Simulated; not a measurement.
Runs of the program on I. It takes space group Fmmm (No. 69, orthorhombic). The conventional cell has a = 4.384 Å, b = 4.731 Å, c = 7.820 Å, α = 90.00°, β = 90.00°, γ = 90.00°. I (site symmetry mmm) has 4 I at 3.23 Å as nearest neighbours.

```csv
task,level,cell,k mesh,cutoff (eV),smearing,basis error allowed,mesh quality,gap on the mesh (eV),pressure (GPa),relaxed volume (Å³/atom)
relaxation of cell and atoms,PBE,relaxed,9 × 9 × 9,-,fermi-dirac 0.05 eV,0.001 eV/atom,not flagged,none,0.0,(a)
single point,PBE,as given,5 × 5 × 5,146,fermi-dirac 0.03 eV,0.002 eV/atom,coarse,none,0.4,-
relaxation of cell and atoms,BLYP+D3(BJ),relaxed,9 × 9 × 9,-,fermi-dirac 0.05 eV,0.001 eV/atom,not flagged,-,0.0,37.52
band structure,r2SCAN,as given,9 × 9 × 9,161,fermi-dirac 0.05 eV,0.001 eV/atom,not flagged,-,0.0,-
band structure,revPBE,as given,9 × 9 × 9,161,fermi-dirac 0.05 eV,0.001 eV/atom,not flagged,-,1.5,-
```

Alike in all rows: potentials or basis all-electron LAPW, scalar-relativistic; no spin polarisation.

**Question.** Estimate the missing entries.

**Answer.** (a) 48.37.

Caveats: some runs use coarse meshes; an odd number of electrons without spin polarisation forces a metal (some runs); a magnetic or distorted state may lie lower (some runs); spin-orbit coupling is left out, which moves the levels of the heavy elements (some runs); the volume moved by over 15 % (some runs); the k mesh is thin for a metal, which can move the energy by tens of meV per atom (some runs).

A k mesh can miss the band edges, and the runs leave out spin-orbit coupling on I.

A gap of «none» marks a metal or a gap under the smearing width.

Wall time of the runs: revPBE band structure, 8.4 s; r2SCAN band structure, 8.5 s; PBE single point, 11 s; BLYP+D3(BJ) cell relaxation, 29 s; PBE cell relaxation, 44 s. They ran on one thread of AMD EPYC 7R43 (Zen 3). Launch command: `dft run input.yaml --threads 1 --pin off --max-ram 3072MiB --backend cpu --events-out ev --progress --plain --runs-dir out`. This isn't a like-for-like benchmark. The hosts were shared, and the program was a development build.
